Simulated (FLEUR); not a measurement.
# AlAs (F-43m) in FLEUR: band structure with SCAN

Aim: the band structure of AlAs with SCAN.

Program: FLEUR MaX-R8.1 (later development tree). These are calculated values, not measurements. Logs are shortened: lines on timing, memory, paths and dates and some standing lists are left out, and cuts for length are marked.

### 1 The structure

It takes space group F-43m (No. 216, cubic). The conventional cell has a = 5.661 Å, b = 5.661 Å, c = 5.661 Å, α = 90.00°, β = 90.00°, γ = 90.00°. As (site symmetry -43m) has 4 Al at 2.45 Å as nearest neighbours. Around Al (site symmetry -43m) lie 4 As at 2.45 Å.

### 2 Band structure, SCAN

Input file inp.xml:

```xml
<?xml version="1.0" encoding="UTF-8" standalone="no"?>
<fleurInput fleurInputVersion="0.39">
   <comment>
      AlAs                                                                                                
   </comment>
   <calculationSetup>
      <cutoffs Kmax="4.88" Gmax="15.1" GmaxXC="15.1" numbands="0"/>
      <scfLoop itmax="60" minDistance="0.00001" maxIterBroyd="15" imix="Anderson" alpha="0.05" precondParam="0.0" spinf="2.0" sdNocoIR="T"/>
      <coreElectrons ctail="F" frcor="F" kcrel="0" coretail_lmax="0"/>
      <xcFunctional name="LibXC" relativisticCorrections="F">
         <LibXCName exchange="mgga_x_scan" correlation="mgga_c_scan"/>
         <AuxGGA exchange="117" correlation="130"/>
      </xcFunctional>
      <magnetism jspins="1"/>
      <soc l_soc="F" theta="0.0" phi="0.0" spav="F"/>
      <expertModes spex="0" secvar="F"/>
      <geometryOptimization l_f="F" forcealpha="1.0" forcemix="BFGS" epsdisp="0.00001" epsforce="0.00001"/>
      <ldaU l_linMix="F" mixParam="0.05" spinf="1.0"/>
   </calculationSetup>
   <cell>
      <bzIntegration valenceElectrons="32.0" mode="hist" fermiSmearingEnergy="0.00183747">
         <kPointListSelection listName="default-1"/>
         <!-- k-points included here -->
         <xi:include xmlns:xi="http://www.w3.org/2001/XInclude" href="kpts.xml"> </xi:include>
      </bzIntegration>
      <!-- symmetry operations included here -->
[... 35 lines left out ...]
         </electronConfig>
         <energyParameters s="3" p="3" d="3" f="4"/>
         <lo type="SCLO" l="0" n="2" eDeriv="0"/>
         <lo type="SCLO" l="1" n="2" eDeriv="0"/>
         <lo type="SCLO" l="2" n="3" eDeriv="2"/>
         <lo type="SCLO" l="3" n="4" eDeriv="2"/>
      </species>
   </atomSpecies>
   <atomGroups>
      <atomGroup species="Arsenic (As)">
         <relPos label="                   1">-1.000/4.000 -1.000/4.000 -1.000/4.000</relPos>
         <force calculate="T" relaxXYZ="TTT"/>
      </atomGroup>
      <atomGroup species="Aluminum (Al)">
         <relPos label="                   2">.0000000000 .0000000000 .0000000000</relPos>
         <force calculate="T" relaxXYZ="TTT"/>
      </atomGroup>
   </atomGroups>
   <output dos="F" band="F" slice="F">
      <checks vchk="F" cdinf="F"/>
      <bandDOS minEnergy="-.5*Htr" maxEnergy="0.5*Htr" sigma="0.015" storeEVData="T"/>
      <vacuumDOS vacdos="F" integ="F" star="F" nstars="0" locx1="0.0" locy1="0.0" locx2="0.0" locy2="0.0" nstm="0" tworkf="0.0"/>
      <unfoldingBand unfoldBand="F" supercellX="1" supercellY="1" supercellZ="1"/>
      <plotting iplot="0" polar="F">
         <plot TwoD="T" vec1="  1.0  0.0  0.0" vec2="  0.0  1.0  0.0" vec3="  0.0  0.0  1.0" zero="  0.0  0.0  0.0" file="plot"/>
      </plotting>
      <chargeDensitySlicing numkpt="0" minEigenval="0.0" maxEigenval="0.0" nnne="0" pallst="F"/>
      <specialOutput eonly="F"/>
      <moessbauerParams electricFieldGradient="T" isomerShift="T" coreHyperfine="T" valenceHyperfine="T"/>
      <magneticCircularDichroism mcd="F" energyLo="-10.0" energyUp="0.0"/>
   </output>
  <!-- We include the file relax.xml here to enable relaxations (see documentation) -->
  <xi:include xmlns:xi="http://www.w3.org/2001/XInclude" href="relax.xml"> <xi:fallback/> </xi:include>
</fleurInput>
```

Input file crystal.txt:

```
AlAs
&input cartesian=F /
0.0000000000  2.8304000000  2.8304000000
2.8304000000  0.0000000000  2.8304000000
2.8304000000  2.8304000000  0.0000000000
1.8897261246
1.0 1.0 1.0

2
33 0.7500000000  0.7500000000  0.7500000000
13 0.0000000000  0.0000000000  0.0000000000

&kpt div1=8 div2=8 div3=8 gamma=T /
```

Input file inp.xml (bands):

```
<?xml version="1.0" encoding="UTF-8" standalone="no"?>
<fleurInput fleurInputVersion="0.39">
   <comment>
      AlAs                                                                                                
   </comment>
   <calculationSetup>
      <cutoffs Kmax="4.88" Gmax="15.1" GmaxXC="15.1" numbands="0"/>
      <scfLoop itmax="60" minDistance="0.00001" maxIterBroyd="15" imix="Anderson" alpha="0.05" precondParam="0.0" spinf="2.0" sdNocoIR="T"/>
      <coreElectrons ctail="F" frcor="F" kcrel="0" coretail_lmax="0"/>
      <xcFunctional name="LibXC" relativisticCorrections="F">
         <LibXCName exchange="mgga_x_scan" correlation="mgga_c_scan"/>
         <AuxGGA exchange="117" correlation="130"/>
      </xcFunctional>
      <magnetism jspins="1"/>
      <soc l_soc="F" theta="0.0" phi="0.0" spav="F"/>
      <expertModes spex="0" secvar="F"/>
      <geometryOptimization l_f="F" forcealpha="1.0" forcemix="BFGS" epsdisp="0.00001" epsforce="0.00001"/>
      <ldaU l_linMix="F" mixParam="0.05" spinf="1.0"/>
   </calculationSetup>
   <cell>
      <bzIntegration valenceElectrons="32.0" mode="hist" fermiSmearingEnergy="0.00183747">
         <kPointListSelection listName="path-1"/>
         <!-- k-points included here -->
         <xi:include xmlns:xi="http://www.w3.org/2001/XInclude" href="kpts.xml"> </xi:include>
      </bzIntegration>
      <!-- symmetry operations included here -->
[... 35 lines left out ...]
         </electronConfig>
         <energyParameters s="3" p="3" d="3" f="4"/>
         <lo type="SCLO" l="0" n="2" eDeriv="0"/>
         <lo type="SCLO" l="1" n="2" eDeriv="0"/>
         <lo type="SCLO" l="2" n="3" eDeriv="2"/>
         <lo type="SCLO" l="3" n="4" eDeriv="2"/>
      </species>
   </atomSpecies>
   <atomGroups>
      <atomGroup species="Arsenic (As)">
         <relPos label="                   1">-1.000/4.000 -1.000/4.000 -1.000/4.000</relPos>
         <force calculate="T" relaxXYZ="TTT"/>
      </atomGroup>
      <atomGroup species="Aluminum (Al)">
         <relPos label="                   2">.0000000000 .0000000000 .0000000000</relPos>
         <force calculate="T" relaxXYZ="TTT"/>
      </atomGroup>
   </atomGroups>
   <output dos="F" band="T" slice="F">
      <checks vchk="F" cdinf="F"/>
      <bandDOS minEnergy="-.5*Htr" maxEnergy="0.5*Htr" sigma="0.015" storeEVData="T"/>
      <vacuumDOS vacdos="F" integ="F" star="F" nstars="0" locx1="0.0" locy1="0.0" locx2="0.0" locy2="0.0" nstm="0" tworkf="0.0"/>
      <unfoldingBand unfoldBand="F" supercellX="1" supercellY="1" supercellZ="1"/>
      <plotting iplot="0" polar="F">
         <plot TwoD="T" vec1="  1.0  0.0  0.0" vec2="  0.0  1.0  0.0" vec3="  0.0  0.0  1.0" zero="  0.0  0.0  0.0" file="plot"/>
      </plotting>
      <chargeDensitySlicing numkpt="0" minEigenval="0.0" maxEigenval="0.0" nnne="0" pallst="F"/>
      <specialOutput eonly="F"/>
      <moessbauerParams electricFieldGradient="T" isomerShift="T" coreHyperfine="T" valenceHyperfine="T"/>
      <magneticCircularDichroism mcd="F" energyLo="-10.0" energyUp="0.0"/>
   </output>
  <!-- We include the file relax.xml here to enable relaxations (see documentation) -->
  <xi:include xmlns:xi="http://www.w3.org/2001/XInclude" href="relax.xml"> <xi:fallback/> </xi:include>
</fleurInput>
```

Potentials or basis: all-electron, FLAPW.

On the command line:

```console
inpgen -f crystal.txt -profile fastHighL
# inp.xml edited to the form shown
fleur_MPI
fleur_MPI   # second run, on inp.xml (bands)
```

Log:

```text
Welcome to FLEUR        (www.flapw.de)
      MaX-Release 8.1          (www.max-centre.eu)
 func_ids         267         263         267         263
 MetaGGA potential functional detected - V_tau will be computed
 Auxiliary Potential for radial basis: exchange=         117  correlation=         130
The functional 'SCAN exchange of Sun, Ruzsinszky, and Perdew' is an exchange functional, it belongs to the 'MGGA' family and is defined in the reference(s):
[1] J. Sun, A. Ruzsinszky, and J. P. Perdew.,  Phys. Rev. Lett. 115, 036402 (2015)
The functional 'SCAN correlation of Sun, Ruzsinszky, and Perdew' is a correlation functional, it belongs to the 'MGGA' family and is defined in the reference(s):
[1] J. Sun, A. Ruzsinszky, and J. P. Perdew.,  Phys. Rev. Lett. 115, 036402 (2015)
 Using same functional for VXC and EXC

 ========== k-point set info ==========
 Selected k-point list: default-1
 k-point list type: mesh
 8 x 8 x 8
 Number of k points: 29

 ------------Calculation Setup---------------------------
 Number of MPI-tasks      :            1
 Number of PE/node        :            1
 Number of OMP-threads    :            1
 Most efficient MPI parallelization for:
           1          29
 Additional eigenvalue parallelization possible
 Number of basis functions:          704
 Approximate size of matrices (H+S) per k-point:         0.015 GB
 --------------------------------------------------------
The functional 'Hammer, Hansen, and Norskov' is an exchange functional, it belongs to the 'GGA' family and is defined in the reference(s):
[1] B. Hammer, L. B. Hansen, and J. K. Nørskov.,  Phys. Rev. B 59, 7413 (1999)
The functional 'Perdew, Burke & Ernzerhof' is a correlation functional, it belongs to the 'GGA' family and is defined in the reference(s):
[1] J. P. Perdew, K. Burke, and M. Ernzerhof.,  Phys. Rev. Lett. 77, 3865 (1996)
[2] J. P. Perdew, K. Burke, and M. Ernzerhof.,  Phys. Rev. Lett. 78, 1396 (1997)
 Using same functional for VXC and EXC
 Using auxiliary GGA potential for the first iteration of MetaGGA calculation.
 Reset of history
 Reset of history
 Iteration:     1   Distance:      16.08833365 me/bohr^3
The functional 'Hammer, Hansen, and Norskov' is an exchange functional, it belongs to the 'GGA' family and is defined in the reference(s):
[1] B. Hammer, L. B. Hansen, and J. K. Nørskov.,  Phys. Rev. B 59, 7413 (1999)
The functional 'Perdew, Burke & Ernzerhof' is a correlation functional, it belongs to the 'GGA' family and is defined in the reference(s):
[1] J. P. Perdew, K. Burke, and M. Ernzerhof.,  Phys. Rev. Lett. 77, 3865 (1996)
[2] J. P. Perdew, K. Burke, and M. Ernzerhof.,  Phys. Rev. Lett. 78, 1396 (1997)
 Using same functional for VXC and EXC
 Iteration:     2   Distance:      15.63161687 me/bohr^3
The functional 'Hammer, Hansen, and Norskov' is an exchange functional, it belongs to the 'GGA' family and is defined in the reference(s):
[1] B. Hammer, L. B. Hansen, and J. K. Nørskov.,  Phys. Rev. B 59, 7413 (1999)
The functional 'Perdew, Burke & Ernzerhof' is a correlation functional, it belongs to the 'GGA' family and is defined in the reference(s):
[1] J. P. Perdew, K. Burke, and M. Ernzerhof.,  Phys. Rev. Lett. 77, 3865 (1996)
[2] J. P. Perdew, K. Burke, and M. Ernzerhof.,  Phys. Rev. Lett. 78, 1396 (1997)
 Using same functional for VXC and EXC
 Iteration:     3   Distance:      14.77871589 me/bohr^3
The functional 'Hammer, Hansen, and Norskov' is an exchange functional, it belongs to the 'GGA' family and is defined in the reference(s):
[1] B. Hammer, L. B. Hansen, and J. K. Nørskov.,  Phys. Rev. B 59, 7413 (1999)
The functional 'Perdew, Burke & Ernzerhof' is a correlation functional, it belongs to the 'GGA' family and is defined in the reference(s):
[1] J. P. Perdew, K. Burke, and M. Ernzerhof.,  Phys. Rev. Lett. 77, 3865 (1996)
[2] J. P. Perdew, K. Burke, and M. Ernzerhof.,  Phys. Rev. Lett. 78, 1396 (1997)
 Using same functional for VXC and EXC
 Iteration:     4   Distance:       3.68733986 me/bohr^3
The functional 'Hammer, Hansen, and Norskov' is an exchange functional, it belongs to the 'GGA' family and is defined in the reference(s):
[1] B. Hammer, L. B. Hansen, and J. K. Nørskov.,  Phys. Rev. B 59, 7413 (1999)
The functional 'Perdew, Burke & Ernzerhof' is a correlation functional, it belongs to the 'GGA' family and is defined in the reference(s):
[1] J. P. Perdew, K. Burke, and M. Ernzerhof.,  Phys. Rev. Lett. 77, 3865 (1996)
[2] J. P. Perdew, K. Burke, and M. Ernzerhof.,  Phys. Rev. Lett. 78, 1396 (1997)
 Using same functional for VXC and EXC
 Iteration:     5   Distance:       2.40016620 me/bohr^3
The functional 'Hammer, Hansen, and Norskov' is an exchange functional, it belongs to the 'GGA' family and is defined in the reference(s):
[1] B. Hammer, L. B. Hansen, and J. K. Nørskov.,  Phys. Rev. B 59, 7413 (1999)
The functional 'Perdew, Burke & Ernzerhof' is a correlation functional, it belongs to the 'GGA' family and is defined in the reference(s):
[1] J. P. Perdew, K. Burke, and M. Ernzerhof.,  Phys. Rev. Lett. 77, 3865 (1996)
[2] J. P. Perdew, K. Burke, and M. Ernzerhof.,  Phys. Rev. Lett. 78, 1396 (1997)
 Using same functional for VXC and EXC
 Iteration:     6   Distance:       0.87994415 me/bohr^3
The functional 'Hammer, Hansen, and Norskov' is an exchange functional, it belongs to the 'GGA' family and is defined in the reference(s):
[1] B. Hammer, L. B. Hansen, and J. K. Nørskov.,  Phys. Rev. B 59, 7413 (1999)
The functional 'Perdew, Burke & Ernzerhof' is a correlation functional, it belongs to the 'GGA' family and is defined in the reference(s):
[1] J. P. Perdew, K. Burke, and M. Ernzerhof.,  Phys. Rev. Lett. 77, 3865 (1996)
[2] J. P. Perdew, K. Burke, and M. Ernzerhof.,  Phys. Rev. Lett. 78, 1396 (1997)
 Using same functional for VXC and EXC
[... 47 lines left out ...]
[2] J. P. Perdew, K. Burke, and M. Ernzerhof.,  Phys. Rev. Lett. 78, 1396 (1997)
 Using same functional for VXC and EXC
 Iteration:    14   Distance:       0.00056806 me/bohr^3
The functional 'Hammer, Hansen, and Norskov' is an exchange functional, it belongs to the 'GGA' family and is defined in the reference(s):
[1] B. Hammer, L. B. Hansen, and J. K. Nørskov.,  Phys. Rev. B 59, 7413 (1999)
The functional 'Perdew, Burke & Ernzerhof' is a correlation functional, it belongs to the 'GGA' family and is defined in the reference(s):
[1] J. P. Perdew, K. Burke, and M. Ernzerhof.,  Phys. Rev. Lett. 77, 3865 (1996)
[2] J. P. Perdew, K. Burke, and M. Ernzerhof.,  Phys. Rev. Lett. 78, 1396 (1997)
 Using same functional for VXC and EXC
 Iteration:    15   Distance:       0.00008778 me/bohr^3
The functional 'Hammer, Hansen, and Norskov' is an exchange functional, it belongs to the 'GGA' family and is defined in the reference(s):
[1] B. Hammer, L. B. Hansen, and J. K. Nørskov.,  Phys. Rev. B 59, 7413 (1999)
The functional 'Perdew, Burke & Ernzerhof' is a correlation functional, it belongs to the 'GGA' family and is defined in the reference(s):
[1] J. P. Perdew, K. Burke, and M. Ernzerhof.,  Phys. Rev. Lett. 77, 3865 (1996)
[2] J. P. Perdew, K. Burke, and M. Ernzerhof.,  Phys. Rev. Lett. 78, 1396 (1997)
 Using same functional for VXC and EXC
 Iteration:    16   Distance:       0.00001474 me/bohr^3
The functional 'Hammer, Hansen, and Norskov' is an exchange functional, it belongs to the 'GGA' family and is defined in the reference(s):
[1] B. Hammer, L. B. Hansen, and J. K. Nørskov.,  Phys. Rev. B 59, 7413 (1999)
The functional 'Perdew, Burke & Ernzerhof' is a correlation functional, it belongs to the 'GGA' family and is defined in the reference(s):
[1] J. P. Perdew, K. Burke, and M. Ernzerhof.,  Phys. Rev. Lett. 77, 3865 (1996)
[2] J. P. Perdew, K. Burke, and M. Ernzerhof.,  Phys. Rev. Lett. 78, 1396 (1997)
 Using same functional for VXC and EXC
 Iteration:    17   Distance:       0.00001357 me/bohr^3
The functional 'Hammer, Hansen, and Norskov' is an exchange functional, it belongs to the 'GGA' family and is defined in the reference(s):
[1] B. Hammer, L. B. Hansen, and J. K. Nørskov.,  Phys. Rev. B 59, 7413 (1999)
The functional 'Perdew, Burke & Ernzerhof' is a correlation functional, it belongs to the 'GGA' family and is defined in the reference(s):
[1] J. P. Perdew, K. Burke, and M. Ernzerhof.,  Phys. Rev. Lett. 77, 3865 (1996)
[2] J. P. Perdew, K. Burke, and M. Ernzerhof.,  Phys. Rev. Lett. 78, 1396 (1997)
 Using same functional for VXC and EXC
 Iteration:    18   Distance:       0.00000653 me/bohr^3

 ********************************************************************
 Run finished successfully
 Stop message:
   all done
 ********************************************************************
```

It took 3.2 min on 1 thread of Arm Neoverse V2, shared host; peak memory 0.09 GiB.

What came out:

| Quantity | Value |
| --- | --- |
| Free energy | -68150.7470 eV |
| Band gap on the k mesh | 1.75 eV, indirect (least direct gap 2.60 eV) |
| Band gap along the path | 1.75 eV, indirect (least direct gap 2.60 eV) |
| Valence electrons inside the program's atomic spheres | As 19.36; Al 8.88 (radii As 2.28, Al 2.01 bohr) |

Levels at the corners of the path, in eV from the valence-band top:
```
point  band 14  band 15  band 16  band 17  band 18  band 19
    Γ     0.00     0.00     0.00     2.60     4.68     4.68
    X    -5.56    -2.25    -2.25     1.75     2.68    11.12
    W    -5.20    -3.26    -2.88     4.70     6.21     6.23
    K    -5.29    -3.49    -1.86     2.60     5.42     8.78
    Γ     0.00     0.00     0.00     2.60     4.68     4.68
    L    -5.71    -0.86    -0.86     2.60     5.09     5.09
    U    -5.29    -3.49    -1.86     2.60     5.42     8.78
    W    -5.20    -3.26    -2.88     4.70     6.21     6.23
    L    -5.71    -0.86    -0.86     2.60     5.09     5.09
    K    -5.29    -3.49    -1.86     2.60     5.42     8.78
    U    -5.29    -3.49    -1.86     2.60     5.42     8.78
    X    -5.56    -2.25    -2.25     1.75     2.68    11.12
```

Core levels (eV from the Fermi level):
```
atom                                                                     levels
1 As  1s1/2 -11709.9, 2s1/2 -1479.2, 2p1/2 -1320.5, 2p3/2 -1283.9, 3s1/2 -183.4
2 Al                                                              1s1/2 -1505.5
```

Caveat: the meta-GGA is that of a development version, with a GGA for the radial functions and cores and without core tails. SCAN opens gaps a little over a GGA but as a rule still falls short of measured ones.
